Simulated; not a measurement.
Method: PBE+U (U_eff = 6 eV on X's open shell), scalar-relativistic; collinear spin; PAW, 420 eV, 8×8×8 k-mesh, Gaussian smearing of 0.05 eV; PAW files: the program's generated set soft_2.

A compound XCu2 has these computed properties.

- Space group: Imma (No. 74)
- Conventional cell: a = 4.344 Å, b = 6.933 Å, c = 7.370 Å, α = 90.00°, β = 90.00°, γ = 90.00°
- Volume: 18.50 Å³/atom
- Band gap: zero (metallic)
- Density of states at the Fermi level: 0.72 states/(eV·atom)
- Magnetic state: ferromagnetic
- Site spin moments: X 7.12 μB
- Spin moment of the cell: 14.72 μB
- Bader charges: Cu -0.68; X 1.37 e
- f electrons (orthogonalised atomic orbitals): X 7.02

Sites: Cu on 8h, X on 4e.

Which element is X?
A. Tb
B. Dy
C. Gd
D. Sm

C. X is Gd, so the compound is GdCu2.

The chain of runs began from a structure of the Materials Project database, expanded in volume; all values here are this work's own. Such entries can be computed or ordered models and not known phases.

No spin–orbit coupling, a notable omission for heavy elements. The run wasn't fully tested for a lower electronic state. Site moments are of spin, integrated over atomic spheres.

The run behind this (6 atoms in its input, 2 SCF iterations) took 2.9 min (wall time) on 4 threads of Arm Neoverse V2, with a peak memory of 4.1 GiB. Launch command: `dft run input.yaml --threads 4 --pin off --max-ram 7168MiB --backend cpu --events-out ev --progress --plain --runs-dir out`. The host was shared with other jobs. The program was a development build.
